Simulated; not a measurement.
A run of the program:

File input.yaml:

```yaml
crystal:
  lattice:
    - [3.9935904432, 0.0, 0.0]
    - [-1.9967952216, 3.4585507761, 0.0]
    - [0.0, 0.0, 6.58610919]
  atoms:
    - { symbol: As, position: [0.6666666667, 0.3333333333, 0.8740159] }
    - { symbol: As, position: [0.3333333333, 0.6666666667, 0.3740159] }
    - { symbol: Ga, position: [0.6666666667, 0.3333333333, 0.4999841] }
    - { symbol: Ga, position: [0.3333333333, 0.6666666667, 0.9999841] }
hamiltonian:
  xc: revpbe
  pseudopotentials: { kind: paw }
kpoints:
  mp_grid: { grid: [8, 8, 4] }
scf:
  occupations: { method: fermi_dirac, width: 0.05 }
output:
  forces: true
  stress: true
relax:
  f_tol: 0.01
  max_steps: 40
  cell: { stress_tol: 0.05 }
```

Potentials or basis: built-in PAW.

Command:

```sh
$ dft run input.yaml --threads 2 --pin off --max-ram 5120MiB --backend cpu --events-out ev --progress --plain --runs-dir out
```

Hardware: 2 threads of INTEL(R) XEON(R) PLATINUM 8581C CPU @ 2.30GHz (Emerald Rapids), with other jobs on the host.

Q: How long does it take, and how much memory?

A: Run time: 8.4 s on 2 threads of INTEL(R) XEON(R) PLATINUM 8581C CPU @ 2.30GHz (Emerald Rapids), on a shared host, peak memory 0.46 GiB. Counts: scf iterations 33, plane waves 1883, k points 30, bands 34, ion steps 5.
